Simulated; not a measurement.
## MgBe13: Field gradients at the nuclei

The cell is a computed structure from the Materials Project (it need not be an observed phase), taken as it stands.

Space group Fm-3c (No. 226); a = 10.0971 Å.

```csv
site,Wyckoff,site symmetry,x,y,z
Mg,8a,432,0.2500,0.7500,0.7500
Be3,8b,m-3.,0.0000,0.5000,0.5000
Be5,96i,m..,0.1125,0.5000,0.6778
```

One atom of each set is listed; the run and its k-mesh use a cell of 28 atoms with edges of 7.14, 7.14, 7.14 Å.

Level of theory: DFT, PBE, plane waves and PAW, scalar-relativistic, 420 eV cutoff, Γ-centred 6×6×6 k-points, Fermi–Dirac smearing 0.05 eV.

C_Q = eQV_zz/h, which is 24.18 MHz for Q = 1 b and V_zz = 10²¹ V/m²; η = (V_xx − V_yy)/V_zz.

Mg-25: I = 5/2, Q = 199.4 mb; 9Be: I = 3/2, Q = 52.88 mb. Nuclear quadrupole moments: year-2017 set (Pyykkö).

```tsv
site	atoms	first shell	V_zz (10²¹ V/m²)	η	C_Q (MHz)
Mg	2	24 Be at 2.97 Å	0.00	–	0
Be3	2	12 Be at 2.12 Å	0.00	–	0
Be5	24	10 Be at 2.12–2.27 Å	-0.26	0.51	-0.330
```

Mg and Be3 sit on a cubic site, where every gradient vanishes.

With no gap above 0.1 eV, as in a metal, the gradients converge slowly in k; expect changes of a tenth or more on a denser mesh.

Hardware: 1 thread of Intel Xeon Platinum 8488C (Sapphire Rapids) (x86_64; 32 cores open to the job, memory cap 2.5 GiB, no GPU), a shared host with a load of 0.6 a core. Wall time 26 s, CPU time 26 s, peak memory 0.75 GiB.
